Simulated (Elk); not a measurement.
TbSe (Fm-3m): Fourier components of the computed spin density

```yaml
crystal:
  lattice:
    - [0.00000, 2.87050, 2.87050]
    - [2.87050, 0.00000, 2.87050]
    - [2.87050, 2.87050, 0.00000]
  atoms:
    - { symbol: Tb, position: [0.00000, 0.00000, 0.00000] }
    - { symbol: Se, position: [0.50000, 0.50000, 0.50000] }
```

The source of the geometry is a structure as deposited in COD; atoms and cell stay fixed.

Functional, mesh and filling: PBE, 10×10×10 k mesh, Fermi–Dirac smearing of 0.05 eV. Elk is version 11.2.3 with local patches, all-electron APW+lo. Site moments are integrated in spheres about the atoms. Seed fields start moments on Tb1↑.

Site moments (μB): Tb1 5.63, Se2 -0.02. Cell moment 5.56 μB.

F_M is the Fourier component of the spin density over the cell (no orbital part, no thermal factor), F_c that of the electron density; indices refer to the reciprocal vectors of the cell shown.

```
   h k l  equivalent reflections  sin θ/λ (1/Å)  size of F_M (μB/cell)  size of F_c (e/cell)
   0 0 0                       1          0.000                  5.557                 99.00
   1 0 0                       8          0.151                  4.907                     ?
   1 0 1                       6          0.174                  4.689                 83.64
  -1 0 1                      12          0.246                  3.901                 75.59
   2 1 2                      24          0.289                  3.453                 24.16
   0 2 0                       8          0.302                  3.314                 69.98
   2 0 2                       6          0.348                  2.848                 65.75
-1 -3 -1                      24          0.380                      ?                 21.35
   1 2 3                      24          0.389                  2.449                 62.20
   3 3 2                      24          0.427                  2.124                 59.23
 -3 0 -2                      24          0.453                  1.914                 19.54
  -3 0 0                       8          0.453                  1.916                 19.54
  0 -2 2                      12          0.493                      ?                 54.38
 -1 2 -2                      48          0.515                  1.470                 18.30
 0 -3 -3                       6          0.523                  1.423                 52.35
-1 -4 -1                      24          0.523                  1.423                 52.34
-3 -4 -1                      24          0.551                  1.251                 50.50
  -3 1 1                      24          0.571                  1.140                 17.38
```

Task: Give the missing entry: row "-1 -3 -1", column "size of F_M (μB/cell)".

Result: 2.539.

Task: Give the missing entry: row "1 0 0", column "size of F_c (e/cell)".

Result: 27.80.

Task: Give the missing entry: row "0 -2 2", column "size of F_M (μB/cell)".

Result: 1.620.

Task: One atom carries nearly all of the moment. What form factor |F_M|/|F_M(000)| does (0 2 0) give?

Result: 0.60 at sin θ/λ = 0.302 1/Å.

Elk makes no search for lower states. Without U a semilocal functional puts the f levels too near the Fermi level, which can change moments and the order of magnetic states; site and cell moments are spin moments. Spin–orbit coupling is left out although heavy atoms are present. With open f shells a run can end in a state that isn't the lowest. The state reached may lie above the lowest one, so it isn't offered as the ground state. None of this fixes the real material's magnetic order: only patterns that fit the cell were computed, at zero temperature, with a functional that can overstate moments.

The Elk run behind this (2 atoms in its input) needed 59 s of wall time on 2 threads of Arm Neoverse V2. Launch command: `OMP_NUM_THREADS=2 elk`. The host was shared with other jobs, which can slow a run.
